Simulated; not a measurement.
## RbBr (Fm-3m): r²SCAN against PBEsol

```yaml
crystal:
  lattice:
    - [0.00000, 3.46173, 3.46173]
    - [3.46173, 0.00000, 3.46173]
    - [3.46173, 3.46173, 0.00000]
  atoms:
    - { symbol: Rb, position: [0.00000, 0.00000, 0.00000] }
    - { symbol: Br, position: [0.50000, 0.50000, 0.50000] }
```

This cell (41.48 Å³ an atom) was relaxed by PAW under r²SCAN, and each functional gets its own cell relaxed so. Quantity: Kohn-Sham band edges (generalised Kohn-Sham for r²SCAN; the gap between refined extrema, the direct gap on the fine mesh).

Runs: (1) r²SCAN, all-electron LAPW, scalar-relativistic; k mesh 6×6×6, fixed occupations, basis error target 1 meV/atom. (2) PBEsol, all-electron LAPW, scalar-relativistic; k mesh 6×6×6, fixed occupations, basis error target 1 meV/atom.

Under r²SCAN: gap = 4.89 eV, least direct gap = 4.89 eV, electron conductivity mass = 0.384 mₑ, ε∞ without local fields (PAW) = 2.60.

Task: Which way does PBEsol move the volume, and by how much?

Result: a = 6.850 Å, 40.17 Å³ an atom: 3.2 % smaller.

Task: What does PBEsol give for these quantities?

Result: 

```tsv
quantity	r²SCAN	PBEsol	change
gap	4.89 eV	4.22 eV	-14 %
least direct gap	4.89 eV	4.22 eV	-14 %
electron conductivity mass	0.384 mₑ	0.364 mₑ	-5 %
ε∞ without local fields (PAW)	2.60	2.87	+10 %
```

Caveats: no spin-orbit coupling on heavy atoms; semilocal gaps are low, and light masses and ε∞ follow the gap.

Run times: 6 timed runs behind this (inputs of 2 atoms) needed 4.1 to 82 s of wall time each (median 28 s), on one thread of Arm Neoverse V2. For example: PBEsol band structure (2 runs), 23 to 34 s each; r2SCAN band structure (2 runs), 71 to 82 s each. Each time covers all that its run computed. The hosts were shared, so the times are rough. The program was a development build.
